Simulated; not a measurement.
**La5B10Pt11C5: frames of a relaxation, Pt_i, charge +0, atoms relaxed at the host's cell**

Computed with a plane-wave PAW code (scalar-relativistic, PAW set soft_2): PBE, no spin polarisation, 420 eV cutoff, k-mesh 4×4×4 shifted by half a step.

Positions in Å and forces in eV/Å; free energies count from the last frame.

```
31
Lattice="1.949 -5.846 5.388 -5.846 -1.949 -5.388 5.846 1.949 -5.388" Properties=species:S:1:pos:R:3:forces:R:3 pbc="T T T" step=1 dE=18.488eV
B    -1.949   -1.949   -1.488    0.116   -0.018    0.185
B     5.846   -1.949   -1.488   -0.269    0.118    0.574
B     1.949   -1.949   -1.488   -0.108   -0.140    0.377
B    -1.809   -5.850   -1.452    0.349    0.168    3.810
B     1.949   -5.846   -1.488    0.001   -0.052    0.246
B     3.897    0.000   -3.900    0.606   -0.310   -0.218
B     0.000   -3.897   -3.900    0.542    0.457   -0.264
B    -3.897   -3.897   -3.900   -0.388    0.698   -0.173
B     3.897   -3.897   -3.900   -0.019    0.001    0.131
B     1.949   -5.846    1.488   -0.420   -0.632   -0.180
C     3.897    0.000   -5.388    0.057   -0.139   -0.134
C     0.000   -3.897   -5.388    0.078    0.214    0.101
C     1.949   -1.949    0.000   -0.225    0.055    0.103
C    -1.949   -5.846    0.000    0.063   -0.041   -0.001
C     1.949   -5.846    0.000   -0.107   -0.051    0.053
La   -1.949   -1.949   -5.388    0.102   -0.091    0.074
La    0.000   -3.897    0.000    0.134    0.110    0.054
La    1.949   -1.949   -5.388   -0.067    0.128   -0.005
La    3.910   -3.830    0.009    2.196    1.422  -25.047
La    1.949   -5.846    5.388   -0.076   -0.066    0.022
Pt    0.000   -5.846    2.694   -0.229   -0.281    0.014
Pt    0.000   -1.949   -8.082   -0.456    0.370    0.066
Pt    1.996   -0.039   -2.709    2.078  -20.626    7.452
Pt   -1.957   -3.970   -2.745    1.340   18.599    6.057
Pt    1.949   -3.897   -2.694    0.168    0.091   -0.123
Pt    0.000   -1.949   -2.694   -0.208   -0.166    0.127
Pt    1.895   -3.887    2.736  -24.179    1.090    9.351
Pt    3.897   -1.949   -2.694    0.380   -0.468    0.023
Pt   -0.014   -5.804   -2.722   11.352    0.187    3.667
Pt    1.949    0.000   -8.082    0.084    0.003   -0.052
Pt    3.722   -3.993    1.948    7.106   -0.629   -6.293
```

```
31
Lattice="1.949 -5.846 5.388 -5.846 -1.949 -5.388 5.846 1.949 -5.388" Properties=species:S:1:pos:R:3:forces:R:3 pbc="T T T" step=7 dE=0.441eV
B    -1.817   -1.977   -1.500   -0.043   -0.134    0.063
B     5.732   -1.540   -1.288   -0.139   -0.026    0.242
B     1.848   -2.080   -1.272    0.086   -0.123    0.002
B    -1.768   -5.765   -1.503    0.117    0.195   -0.029
B     1.951   -5.804   -1.436   -0.015    0.179   -0.016
B     3.903    0.117   -3.970    0.041    0.118   -0.017
B     0.043   -3.810   -3.802   -0.011    0.083    0.033
B    -3.931   -3.987   -3.736    0.042   -0.072    0.016
B     3.866   -3.988   -3.993   -0.015    0.038    0.059
B     1.935   -5.788    1.512   -0.027   -0.102   -0.303
C     3.950    0.070   -5.428    0.020   -0.034   -0.041
C    -0.024   -3.783   -5.269    0.009   -0.055   -0.205
C     1.934   -2.049    0.175   -0.101    0.092   -0.038
C    -2.004   -5.862   -0.083    0.022    0.022   -0.180
C     1.962   -5.857    0.028    0.015    0.081    0.125
La   -1.980   -1.952   -5.285   -0.047   -0.087   -0.079
La    0.032   -3.896   -0.079   -0.038   -0.033    0.125
La    1.982   -1.854   -5.390    0.038    0.011   -0.011
La    4.106   -3.798   -0.489    0.058    0.078   -0.136
La    1.970   -5.781    5.258   -0.023   -0.018    0.088
Pt    0.023   -6.207    2.526   -0.010    0.088    0.004
Pt   -0.260   -1.757   -7.991   -0.026    0.081    0.008
Pt    2.448   -0.488   -2.446    0.028    0.175   -0.101
Pt   -1.954   -3.763   -2.617   -0.085    0.077   -0.025
Pt    2.057   -3.821   -2.728    0.054   -0.052   -0.009
Pt    0.165   -1.931   -2.679    0.071    0.142    0.028
Pt    1.193   -3.871    2.629    0.148    0.039   -0.335
Pt    4.266   -2.182   -2.885   -0.081   -0.196    0.039
Pt    0.050   -5.600   -2.652    0.194   -0.252   -0.082
Pt    1.809   -0.071   -8.207    0.076    0.012    0.035
Pt    3.484   -4.301    1.883   -0.355   -0.328    0.743
```

```
31
Lattice="1.949 -5.846 5.388 -5.846 -1.949 -5.388 5.846 1.949 -5.388" Properties=species:S:1:pos:R:3:forces:R:3 pbc="T T T" step=23 dE=0.000eV
B    -1.963   -1.991   -1.495   -0.003    0.002    0.001
B     5.788   -1.581   -1.328   -0.003    0.000    0.004
B     1.718   -2.124   -1.306    0.003   -0.005   -0.002
B    -1.668   -5.555   -1.361    0.005   -0.005   -0.003
B     1.960   -5.722   -1.451    0.005    0.001    0.008
B     3.777    0.256   -3.950    0.003    0.005   -0.004
B     0.015   -3.843   -3.856   -0.005   -0.007    0.005
B    -3.971   -3.838   -3.807    0.001    0.005    0.007
B     3.939   -3.967   -3.893    0.000   -0.004    0.020
B     2.043   -5.825    1.481   -0.001    0.001    0.001
C     3.882    0.131   -5.419    0.006   -0.002   -0.004
C     0.021   -3.781   -5.310   -0.011    0.005   -0.005
C     1.903   -1.912    0.104    0.003   -0.006   -0.001
C    -1.956   -5.819    0.022    0.006    0.009   -0.013
C     1.979   -5.830    0.012    0.004   -0.006    0.003
La   -2.014   -1.909   -5.448    0.000   -0.002   -0.002
La   -0.010   -3.844    0.011   -0.011    0.003    0.001
La    1.941   -1.921   -5.566   -0.004    0.003   -0.009
La    4.000   -3.749   -0.262    0.005   -0.004    0.000
La    1.955   -5.774    5.272   -0.001    0.008    0.002
Pt    0.151   -6.161    2.513   -0.001   -0.001    0.008
Pt   -0.222   -1.707   -8.081    0.000    0.000   -0.003
Pt    2.282   -1.045   -2.972    0.001    0.001   -0.002
Pt   -2.071   -3.866   -2.704   -0.002   -0.003    0.005
Pt    2.117   -3.796   -2.679   -0.008   -0.005   -0.014
Pt   -0.033   -2.152   -2.593    0.004   -0.002   -0.003
Pt    1.344   -3.764    2.590    0.000    0.000   -0.018
Pt    4.437   -2.175   -2.774    0.000    0.002    0.004
Pt    0.119   -5.542   -2.632    0.000   -0.004    0.004
Pt    1.889    0.004   -8.130   -0.001    0.009    0.006
Pt    3.620   -4.574    2.295    0.004    0.001    0.001
```

Wall times: PBE single point (30 atoms), 3.8 s; PBE cell relaxation (6 atoms), 6.8 s; PBE relaxation (31 atoms), 6.9 min. They ran on 8 threads of AMD EPYC 9R45 (Zen 5). Launch command: `dft run input.yaml --threads 8 --pin off --max-ram 14336MiB --backend cpu --events-out ev --progress --plain --runs-dir out`. This isn't a like-for-like benchmark. The machines were shared, so the times are rough. The program was a development build.
